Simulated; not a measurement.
## Rb2Pb2O3: a ladder of calculations

Cell of run 1: a Materials Project structure (computed, not necessarily an observed phase).

Space group I2_13 (No. 199); a = 8.7642 Å.

```
site  Wyckoff  site symmetry       x       y       z
  Rb       8a            .3.  0.2342  0.2342  0.2342
  Pb       8a            .3.  0.0019  0.0019  0.0019
   O      12b            2..  0.5000  0.7500  0.4756
```

One atom of each set is listed; the run and its k-mesh use a cell of 14 atoms with edges of 7.59, 7.59, 7.59 Å.

All runs are DFT with the program (plane waves and PAW, scalar-relativistic unless spin–orbit coupling is named, Γ-centred meshes, Fermi–Dirac smearing where given) in this cell.

Run 1: PBE, atoms as given; 420 eV, 4×4×4 k-points, smearing 0.02 eV.
Run 2: r2SCAN, atoms as given; 500 eV, 4×4×4 k-points, smearing 0.02 eV.
Run 3: PBE with spin–orbit coupling, atoms as given; 420 eV, 4×4×4 k-points, smearing 0.02 eV.

```csv
run,Rb V_zz (η),Pb V_zz (η),O V_zz (η)
1,2.16 (0.00),-25.8 (0.00),9.63 (0.08)
2,2.03 (0.00),-29.0 (0.00),9.84 (0.07)
3,?,?,?
```

V_zz in 10²¹ V/m².

Problem. Estimate the row of run 3.

Solution. Rb: 2.13 (0.00); Pb: -26.5 (0.00); O: 10.37 (0.07). It lies nearest to run 1, from whose tensors on these sites it differs by 0.75 at most (largest principal value of the difference, on O). Taken one at a time, the functional (r2SCAN with its higher cutoff) moves the tensors on these sites by up to 3.21 (largest principal value of the change, on Pb), spin–orbit coupling by 0.75 (O).

In run 1 the atoms aren't at the calculated equilibrium (largest force 0.26 eV/Å).

Cost: 3 timed runs behind this (inputs of 14 atoms) took 15 s to 2.1 min of wall time each, on one thread of Intel Xeon 6975P-C (Granite Rapids). Launch command: `dft run input.yaml --threads 1 --pin off --max-ram 2560MiB --backend cpu --events-out ev --progress --plain --runs-dir out`. The hosts were shared with other jobs. The program was a development build.
